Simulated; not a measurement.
The system is CuO.

```xyz
8
Lattice="-2.3418 1.7113 0.0000 0.8500 0.0000 -5.0579 -2.3418 -5.1339 0.0000" Properties=species:S:1:pos:R:3 pbc="T T T"
Cu   -1.1500   -0.8247   -0.0030
Cu   -3.4919   -2.5360   -0.0030
Cu   -3.0669   -0.8247   -2.5320
Cu   -3.0669   -4.2473   -2.5320
O    -1.6834   -0.2483   -3.7964
O    -1.6834   -3.6709   -3.7964
O    -2.1084    0.3103   -1.2675
O    -2.2756   -3.3602   -1.2432
```

The cell isn't the ideal one: atom 8 moved 0.30 Å.

```yaml
Program: an electronic-structure code
Task: relaxation of cell and atoms
Functional: RPBE
Potentials_or_basis: built-in PAW
Cutoff: "420 eV (not typed: the program's choice for these potentials)"
k_mesh: 9 × 5 × 5
Occupations: fermi-dirac, width 0.05 eV
Spin: no spin polarisation
```

At the start: volume 10.13 Å³/atom.

Problem. How do energy, volume and symmetry change on relaxing?

Solution. It ends after 21 steps and the volume is 11.61 Å³/atom (+14.6 %); space group P4_2/mmc (No. 131, to 0.05 Å).

Step by step:
```
step  energy change (eV)  largest force (eV/Å)  volume (Å³)
   1              0.0000                2.7241        81.08
   2             -0.4336                1.7473        85.74
   3             -0.6746                0.4942        89.76
   4             -0.7293                0.0130        89.82
   5             -0.7287                0.0064        90.02
   6             -0.7306                0.0046        89.98
   7             -0.8502                0.0054        89.98
   8             -0.8604                0.5913        92.05
   9             -0.9122                0.1091        92.65
  10             -0.9188                0.0183        92.36
  11             -0.9189                0.0117        92.41
  12             -0.9190                0.0003        92.40
  13             -0.9488                0.0020        92.40
  14             -0.9569                0.0008        92.76
  15             -0.9576                0.0003        92.85
  16             -0.9616                0.0004        92.85
  17             -0.9625                0.0011        92.85
  18             -0.9623                0.0005        92.91
  19             -0.9627                0.0005        92.91
  20             -0.9629                0.0002        92.89
  21             -0.9628                0.0002        92.89
```

Final structure:
```cif
data_structure
_symmetry_space_group_name_H-M 'P 1'
_symmetry_Int_Tables_number 1
_cell_length_a 2.9910
_cell_length_b 5.1911
_cell_length_c 6.6842
_cell_angle_alpha 90.003
_cell_angle_beta 116.482
_cell_angle_gamma 90.005
_cell_volume 92.89
loop_
_atom_site_label
_atom_site_type_symbol
_atom_site_fract_x
_atom_site_fract_y
_atom_site_fract_z
_atom_site_occupancy
Cu1 Cu 0.25000 0.00000 0.25000 1
Cu2 Cu 0.75000 0.00000 0.75000 1
Cu3 Cu 0.00000 0.50000 0.50000 1
Cu4 Cu 0.50000 0.50000 0.00000 1
O1 O 0.75000 0.74980 0.25002 1
O2 O 0.24999 0.74980 0.75002 1
O3 O 0.75001 0.25020 0.24998 1
O4 O 0.25000 0.25020 0.74998 1
```

Caveat: the plane-wave basis is chosen anew once the cell has moved, so the energies of steps on either side of that aren't comparable; the pressure holds a Pulay correction of +0.6 GPa for the finite cutoff; the run has no spin polarisation; the PAW data sets come from PBE, with cores solved anew for the run's functional, which leaves a small shift of forces and pressure.

Time and hardware: a run of the RPBE cell relaxation behind this (8 atoms in its input) took 11 min on 4 threads of Arm Neoverse N1, with a peak memory of 0.82 GiB. The command was `dft run input.yaml --threads 4 --pin off --max-ram 11264MiB --backend cpu --events-out ev --progress --plain --runs-dir out`. The host was shared, so the time is rough. The program was a development build.
